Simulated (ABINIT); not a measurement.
# TaIn2Se2 in ABINIT: work function with PBE

Aim: the work function of TaIn2Se2 with PBE.

Program: ABINIT 10.8.3 (patched build). These are calculated values, not measurements. Logs are shortened: lines on timing, memory, paths and dates and some standing lists are left out, and cuts for length are marked. The log counts tension as positive stress, the text compression.

## 1. The undisturbed slab

The cell holds a slab with vacuum, 5 atoms: a = 3.441 Å, b = 3.441 Å, c = 24.348 Å, α = 90.00°, β = 90.00°, γ = 120.00°.

## 2. Work function, PBE

run.abi reads:

```
pp_dirpath "./"
pseudos "In.GGA_PBE-JTH.xml, Se.GGA_PBE-JTH.xml, Ta.GGA_PBE-JTH.xml"

acell 3*1.0
rprim
     6.5025083074     0.0000000000     0.0000000000
    -3.2512541443     5.6313373830     0.0000000000
     0.0000000000     0.0000000000    46.0108551509
ntypat 3
znucl 49 34 73
natom 5
typat 1 2 3 2 1
xred
     0.3333333400     0.6666666700     0.3143250400
     0.3333333400     0.6666666700     0.4316243900
     0.6666666700     0.3333333400     0.5000000000
     0.3333333400     0.6666666700     0.5683756100
     0.3333333400     0.6666666700     0.6856749600
chkprim 0
chksymtnons 0
tolsym 1.0e-6

ecut 22.0
pawecutdg 44.0
pawxcdev 0

kptopt 1
ngkpt 9 9 1
nshiftk 1
shiftk 0.0 0.0 0.0

ixc 11

nband 31
occopt 3
tsmear 0.00183747

nstep 120
tolvrs 1.0e-9

iomode 3
prtwf 0
prteig 0
prtebands 0
prtden 1
prtvha 1
prtvclmb 1
prtpot 1
```

Potentials or basis: JTH PAW PBE v2.0.

Command:

```console
> mpirun --bind-to none -np 4 abinit run.abi > log 2>&1
```

run.abo:

```text
.Version 10.8.3 of ABINIT
 Symmetries : space group P-6 m 2 (#187); Bravais hP (primitive hexag.)
================================================================================
 Values of the parameters that define the memory need of the present run
     intxc =       0    ionmov =       0      iscf =      17    lmnmax =      18
     lnmax =       6     mgfft =     200  mpssoang =       3    mqgrid =   13739
     natom =       5  nloc_mem =       2    nspden =       1   nspinor =       1
    nsppol =       1      nsym =      12    n1xccc =       1    ntypat =       3
    occopt =       3   xclevel =       2
       mpw =        8346          nfft =      180000          nkpt =          12
Pmy_natom=         2
 PAW method is used; the additional fine FFT grid is defined by:
   mgfftf=       288    nfftf =    460800
================================================================================
================================================================================

--------------------------------------------------------------------------------
------------- Echo of variables that govern the present computation ------------
--------------------------------------------------------------------------------
 -outvars: echo values of preprocessed input variables --------
            acell      1.0000000000E+00  1.0000000000E+00  1.0000000000E+00 Bohr
              amu      1.14820000E+02  7.89600000E+01  1.80947900E+02
          chkprim           0
      chksymtnons           0
             ecut      2.20000000E+01 Hartree
              ixc          11
         kptrlatt        9    0    0      0    9    0      0    0    1
          kptrlen      5.85225747E+01
            natom           5
            nband          31
            ngfft          30      30     200
          ngfftdg          40      40     288
             nkpt          12
            nstep         120
             nsym          12
           ntypat           3
           occopt           3
        pawecutdg      4.40000000E+01 Hartree
         pawxcdev           0
        prtebands           0
           prteig           0
           prtpot           1
         prtvclmb           1
           prtvha           1
            prtwf           0
            rprim      6.5025083074E+00  0.0000000000E+00  0.0000000000E+00
                      -3.2512541443E+00  5.6313373830E+00  0.0000000000E+00
                       0.0000000000E+00  0.0000000000E+00  4.6010855151E+01
          spgroup         187
           tolsym      1.00000000E-06
           tolvrs      1.00000000E-09
           tsmear      1.83747000E-03 Hartree
            typat      1  2  3  2  1
           useylm           1
           xangst      3.3161780482E-09  1.9866502720E+00  7.6531533789E+00
                       3.3161780482E-09  1.9866502720E+00  1.0509145752E+01
                       1.7204896055E+00  9.9332513599E-01  1.2173947992E+01
                       3.3161780482E-09  1.9866502720E+00  1.3838750232E+01
                       3.3161780482E-09  1.9866502720E+00  1.6694742605E+01
            xcart      6.2666682958E-09  3.7542249220E+00  1.4462363886E+01
                       6.2666682958E-09  3.7542249220E+00  1.9859407288E+01
                       3.2512541568E+00  1.8771124610E+00  2.3005427575E+01
                       6.2666682958E-09  3.7542249220E+00  2.6151447863E+01
                       6.2666682958E-09  3.7542249220E+00  3.1548491265E+01
             xred      3.3333333333E-01  6.6666666667E-01  3.1432504000E-01
                       3.3333333333E-01  6.6666666667E-01  4.3162439000E-01
                       6.6666666667E-01  3.3333333333E-01  5.0000000000E-01
                       3.3333333333E-01  6.6666666667E-01  5.6837561000E-01
                       3.3333333333E-01  6.6666666667E-01  6.8567496000E-01
            znucl       49.00000   34.00000   73.00000

================================================================================

 chkinp: Checking input parameters for consistency.

================================================================================
== DATASET  1 ==================================================================

--- !DatasetInfo
iteration_state: {dtset: 1, }
dimensions: {natom: 5, nkpt: 12, mband: 31, nsppol: 1, nspinor: 1, nspden: 1, mpw: 8346, }
cutoff_energies: {ecut:  22.0, pawecutdg:  44.0, }
electrons: {nelect:   5.10000000E+01, charge:   0.00000000E+00, occopt:   3.00000000E+00, tsmear:   1.83747000E-03, }
meta: {optdriver: 0, ionmov: 0, optcell: 0, iscf: 17, paral_kgb: 0, }
...
[... 132 lines left out ...]
 Atom  Sphere_radius  Integrated_density
    1        2.50645         11.06671007
    2        2.21132          4.03938074
    3        2.41973         10.55059865
    4        2.21132          4.03938074
    5        2.50645         11.06671007

================================================================================

 ----iterations are completed or convergence reached----

 Mean square residual over all n,k,spin=   22.354E-08; max=  53.583E-06
 reduced coordinates (array xred) for    5 atoms
       0.333333333333      0.666666666667      0.314325040000
       0.333333333333      0.666666666667      0.431624390000
       0.666666666667      0.333333333333      0.500000000000
       0.333333333333      0.666666666667      0.568375610000
       0.333333333333      0.666666666667      0.685674960000
 rms dE/dt=  4.5171E-02; max dE/dt=  1.1200E-01; dE/dt below (all hartree)
    1       0.000000000000     -0.000000000000      0.112000735919
    2      -0.000000000000     -0.000000000000      0.052524649851
    3       0.000000000000     -0.000000000000      0.000000000000
    4       0.000000000000      0.000000000000     -0.052524649851
    5      -0.000000000000      0.000000000000     -0.112000735919

 cartesian coordinates (angstrom) at end:
    1      0.00000000331618     1.98665027197873     7.65315337892863
    2      0.00000000331618     1.98665027197873    10.50914575166047
    3      1.72048960548265     0.99332513598936    12.17394799174865
    4      0.00000000331618     1.98665027197873    13.83875023183683
    5      0.00000000331618     1.98665027197873    16.69474260456867

 cartesian forces (hartree/bohr) at end:
    1      0.00000000000000    -0.00000000000000    -0.00243422417496
    2      0.00000000000000     0.00000000000000    -0.00114157082452
    3     -0.00000000000000     0.00000000000000    -0.00000000000000
    4      0.00000000000000    -0.00000000000000     0.00114157082452
    5      0.00000000000000    -0.00000000000000     0.00243422417496
 frms,max,avg= 9.8174208E-04 2.4342242E-03   0.000E+00  0.000E+00  0.000E+00 h/b

 cartesian forces (eV/Angstrom) at end:
    1      0.00000000000000    -0.00000000000000    -0.12517283986231
    2      0.00000000000000     0.00000000000000    -0.05870193200711
    3     -0.00000000000000     0.00000000000000    -0.00000000000000
    4      0.00000000000000    -0.00000000000000     0.05870193200711
    5      0.00000000000000    -0.00000000000000     0.12517283986231
 frms,max,avg= 5.0483207E-02 1.2517284E-01   0.000E+00  0.000E+00  0.000E+00 e/A
 length scales=  1.000000000000  1.000000000000  1.000000000000 bohr
              =  0.529177210544  0.529177210544  0.529177210544 angstroms
 Fermi (or HOMO) energy (hartree) =  -0.00731   Average Vxc (hartree)=  -0.20662
 Eigenvalues (hartree) for nkpt=  12  k points:
 kpt#   1, nband= 31, wtk=  0.01235, kpt=  0.0000  0.0000  0.0000 (reduced coord)
  -2.51900   -1.28745   -1.28451   -1.28451   -0.56038   -0.55035   -0.54396   -0.54396
  -0.54396   -0.54396   -0.54274   -0.54033   -0.54033   -0.54033   -0.54033   -0.51260
  -0.29327   -0.27091   -0.21467   -0.11842   -0.09799   -0.09799   -0.06149   -0.06149
  -0.03814    0.03914    0.04460    0.09045    0.09045    0.09100    0.09100
      occupation numbers for kpt#   1
   2.00000    2.00000    2.00000    2.00000    2.00000    2.00000    2.00000    2.00000
   2.00000    2.00000    2.00000    2.00000    2.00000    2.00000    2.00000    2.00000
   2.00000    2.00000    2.00000    2.00000    2.00000    2.00000    2.00000    2.00000
   2.00000    0.00000    0.00000    0.00000    0.00000    0.00000    0.00000
 prteigrs : prtvol=0 or 1, do not print more k-points.

--- !EnergyTerms
iteration_state     : {dtset: 1, }
comment             : Components of total free energy in Hartree
kinetic             :  4.07609225059721E+01
hartree             :  5.20166166266821E+02
xc                  : -3.58862165835664E+01
Ewald energy        :  3.34131923335741E+02
psp_core            :  5.76931371881884E+00
local_psp           : -1.07198425792253E+03
PAW spherical_terms :  1.27516559172906E+01
internal            : -1.94290492761451E+02
'-kT*entropy'       : -4.06220745105179E-04
total_energy        : -1.94290898982196E+02
total_energy_eV     : -5.28692469628343E+03
...

--- !EnergyTermsDC
iteration_state     : {dtset: 1, }
comment             : '"Double-counting" decomposition of free energy'
band_energy         : -2.82129311397429E+01
Ewald energy        :  3.34131923335741E+02
psp_core            :  5.76931371881884E+00
xc_dc               : -5.35469383510989E+02
PAW spherical_terms :  2.94905899158412E+01
internal            : -1.94290487680331E+02
'-kT*entropy'       : -4.06220745105179E-04
total_energy_dc     : -1.94290893901076E+02
total_energy_dc_eV  : -5.28692455801910E+03
...

--- !EnergyTermsWithPAWCore
iteration_state     : {dtset: 1, }
comment             : 'Components of total free energy, including PAW core contributions'
Total energy        : -3.22286302044841E+04
Total energy DC     : -3.22286301994030E+04
Total energy (eV)   : -8.76985704673106E+05
Total energy DC (eV): -8.76985704534842E+05
...

 Cartesian components of stress tensor (hartree/bohr^3)
  sigma(1 1)=  4.38551444E-06  sigma(3 2)=  0.00000000E+00
  sigma(2 2)=  4.38551386E-06  sigma(3 1)=  0.00000000E+00
  sigma(3 3)= -2.68560763E-05  sigma(2 1)= -5.72326122E-12

-Cartesian components of stress tensor (GPa)         [Pressure=  1.7736E-01 GPa]
- sigma(1 1)=  1.29026289E-01  sigma(3 2)=  0.00000000E+00
- sigma(2 2)=  1.29026272E-01  sigma(3 1)=  0.00000000E+00
- sigma(3 3)= -7.90133044E-01  sigma(2 1)= -1.68384159E-07

== END DATASET(S) ==============================================================
================================================================================

 -outvars: echo values of variables after computation  --------
            acell      1.0000000000E+00  1.0000000000E+00  1.0000000000E+00 Bohr
           etotal     -1.9429089390E+02
            fcart      6.1948359978E-27 -2.3008759622E-26 -2.4342241750E-03
                       1.6961262197E-26  7.3061896406E-27 -1.1415708245E-03
                      -3.6042682169E-26  7.4630241128E-26 -0.0000000000E+00
                       6.3604733239E-27 -3.5536388505E-26  1.1415708245E-03
                       6.5261106500E-27 -2.3391282642E-26  2.4342241750E-03
            rprim      6.5025083074E+00  0.0000000000E+00  0.0000000000E+00
                      -3.2512541443E+00  5.6313373830E+00  0.0000000000E+00
                       0.0000000000E+00  0.0000000000E+00  4.6010855151E+01
           strten      4.3855144358E-06  4.3855138608E-06 -2.6856076317E-05
                       0.0000000000E+00  0.0000000000E+00 -5.7232612220E-12
           xangst      3.3161780482E-09  1.9866502720E+00  7.6531533789E+00
                       3.3161780482E-09  1.9866502720E+00  1.0509145752E+01
                       1.7204896055E+00  9.9332513599E-01  1.2173947992E+01
                       3.3161780482E-09  1.9866502720E+00  1.3838750232E+01
                       3.3161780482E-09  1.9866502720E+00  1.6694742605E+01
             xred      3.3333333333E-01  6.6666666667E-01  3.1432504000E-01
                       3.3333333333E-01  6.6666666667E-01  4.3162439000E-01
                       6.6666666667E-01  3.3333333333E-01  5.0000000000E-01
                       3.3333333333E-01  6.6666666667E-01  5.6837561000E-01
                       3.3333333333E-01  6.6666666667E-01  6.8567496000E-01
 Calculation completed.
```

It took 88 s on 4 MPI ranks of Arm Neoverse V2, shared host; peak memory 0.96 GiB.

Results:

- Free energy: -5286.9246 eV
- Largest force: 0.125 eV/Å
- Band gap on the k mesh: none (metal or under the smearing width)
- Valence electrons inside the program's atomic spheres: In 11.07; Se 4.04; Ta 10.55
- Work function: 3.54 eV

Forces on the atoms (eV/Å):
```
In   0.000  0.000 -0.125
Se   0.000  0.000 -0.059
Ta   0.000  0.000  0.000
Se   0.000  0.000  0.059
In   0.000  0.000  0.125
```
